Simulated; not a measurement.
# MnIr: stationary points along a deformation path

Theory: DFT PBEsol, scalar-relativistic, plane waves, PAW. Cutoff 420 eV, Γ-centred 20×20×14 k-points, Gaussian smearing of 0.15 eV. Spin–orbit coupling is left out, which matters for the heavy elements here. Collinear spins, started from moments 3.0, 0.0 μB in atom order; the magnetic state may not be the lowest. Energies are free energies at this smearing, counted from the undisturbed cell; pressure is positive in compression.

The undisturbed cell (as given, not relaxed at this level; it stands at -20.5 GPa, and it needn't be the usual structure):

```
Mn Ir
1.0
     2.72590    0.00000    0.00000
     0.00000    2.72590    0.00000
     0.00000    0.00000    3.64300
Mn Ir
1 1
Direct
  0.50000 0.50000 0.50000
  0.00000 0.00000 0.00000
```

At fixed volume and fractional coordinates, lengths along (0.000, 0.000, 1.000) are scaled against those across it; ρ is that ratio over its starting value. V = 13.535 Å³/atom. Δσ is the stress along the axis less the mean stress across it (compression positive).

```
    ρ  ΔE (meV/atom)  Δσ (GPa) space group
0.800           46.6     -1.94       P4/mmm
0.850           40.0      5.38       P4/mmm
0.920           15.2      4.16       P4/mmm
0.960            9.7      0.30       P4/mmm
1.000            0.0      7.35       P4/mmm
1.050           -5.1     -3.92       P4/mmm
1.100           20.7    -16.03       P4/mmm
1.200          157.4    -39.65       P4/mmm
1.300          382.2    -59.42       P4/mmm
```

Problem. How does the stress give the slope of the energy, and where is the energy stationary?

Solution. Along the path d ln(length) is 2/3 d ln ρ on the axis and −1/3 d ln ρ across it, so dE/d ln ρ = −(2/3) V Δσ: the energy falls with ρ where Δσ is positive. Δσ vanishes or changes sign between ρ = 0.800 and 0.850, a maximum (near 0.81 by linear interpolation); between ρ = 1.000 and 1.050, a minimum (near 1.03 by linear interpolation). Pairs of stationary points between two samples would go unseen, and could change a minimum read from distant neighbours into a maximum.

Problem. Is the start the lowest point of the path?

Solution. No: ρ = 1.050 lies 5.1 meV/atom lower, with no sampled rise above the start on the way. Volume and inner coordinates are held, so a relaxed structure there would lie lower still.

In a metal these slopes depend on the k mesh and the smearing.

The moment changes along the path, so the curve joins different magnetic states.

Cost: 8 of the runs behind this (PBEsol single point; inputs of 2 atoms) needed 28 to 68 s of wall time each (median 29 s), on one thread of Intel Xeon 6975P-C (Granite Rapids). Launch command: `dft run input.yaml --threads 1 --pin off --max-ram 2560MiB --backend cpu --events-out ev --progress --plain --runs-dir out`. The hosts were shared, so the times are rough. The program was a development build.
